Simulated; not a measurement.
Crystal: MgSe.

```xyz
4
Lattice="4.2215 0.0000 0.0000 -2.1107 3.6559 0.0000 0.0000 0.0000 6.8167" Properties=species:S:1:pos:R:3 pbc="T T T"
Se    0.0000    2.4373    2.5678
Se    2.1107    1.2186    5.9761
Mg    0.0000    2.4373    6.8052
Mg    2.1107    1.2186    3.3969
```

The cell comes from a database or a generator and needn't be the stable form of this composition.

Base run:

```yaml
Program: an electronic-structure code
Functional: LDA
Potentials_or_basis: built-in PAW
Cutoff: 420 eV
Density_cutoff: 1680 eV
k_mesh: 7 × 7 × 4
Occupations: fermi-dirac, width 0.05 eV
Spin: no spin polarisation
```

Its results: band gap on the k mesh 2.39 eV, direct; pressure -1.8 GPa; largest force 0.008 eV/Å.

Task: The run is repeated on the same cell with these changes: functional from LDA to PBEsol. What comes out?

Result: Band gap on the k mesh 2.52 eV, direct; pressure -0.3 GPa; largest force 0.012 eV/Å.

PBEsol binds less tightly than LDA, so the same cell stands under more pressure.

Caveats: the PAW data sets come from PBE, with cores solved anew for the run's functional, which leaves a small shift of forces and pressure.

Not every run made on this cell is shown here.

Wall time of the runs with 4 atoms in the input: PBEsol band structure, 17 s; LDA band structure, 25 s. They ran on one thread of Intel Xeon at 2.3 GHz. The times give a sense of scale, and aren't a controlled comparison. The hosts were shared, so the times are rough. The program was a development build.
